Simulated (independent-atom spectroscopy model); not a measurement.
## BaLi₂Si: electron-excited X-ray lines

Material: BaLi₂Si, density 2.978 g/cm³ (from a cell in the Crystallography Open Database). Calculated thin-foil intensities (RBEB ionisation, xraylib yields and rates) for an ideal detector. Only a fixed set of main lines is modelled (Kα, Kβ; from Sc Lℓ, Lη, Lα, Lβ1-4,6,15, Lγ1-3; from Gd Mα and Mβ, which are rough), and Siegbahn partners within 80 eV are merged at their weighted mean. Lines under 0.5 % are left out.

Conditions: 300 keV beam, spectrum up to 20 keV.

```
energy (keV)  assignment  relative intensity
       1.740    Si Kα1,2                90.5
       1.836    Si Kβ1,3                 2.5
       3.954       Ba Lℓ                 3.9
       4.331       Ba Lη                 1.2
       4.465    Ba Lα1,2               100.0
       4.827      Ba Lβ1                44.7
       4.897    Ba Lβ3,4                17.6
       4.994      Ba Lβ6                0.87
       5.157   Ba Lβ2,15                15.8
       5.531      Ba Lγ1                 7.2
       5.804    Ba Lγ2,3                 4.0
```

No peak is listed for Li: its lines are not excited, lie outside the range or fall under the cut.
